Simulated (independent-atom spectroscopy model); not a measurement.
Calculated for a thin film: kinematic factor at the mean atomic weight, Rutherford cross section in the laboratory frame with L'Ecuyer screening, area = atoms × cross section. Energy loss, isotope splitting and nuclear resonances are left out, resolution is ideal, and atoms about as light as the ion give no peak. Conditions: 2 MeV ⁴He ions, scattering angle 170°.

Question: Every element of the compound shows at least one peak. Which elements are present, and in what ratio?

```
energy (keV)  relative intensity
         623                 1.2
        1685               100.0
```

In this model the signal per atom, relative to the largest, is 0.0249 for the peak at 623, 1.00 for the peak at 1685.

Answer: Nb₂N. Assignments: 623 N, 1685 Nb. Intensity over signal per atom gives N 1.2/0.0249 ≈ 50, Nb 100.0/1.00 ≈ 100, in the ratio 1 : 2.
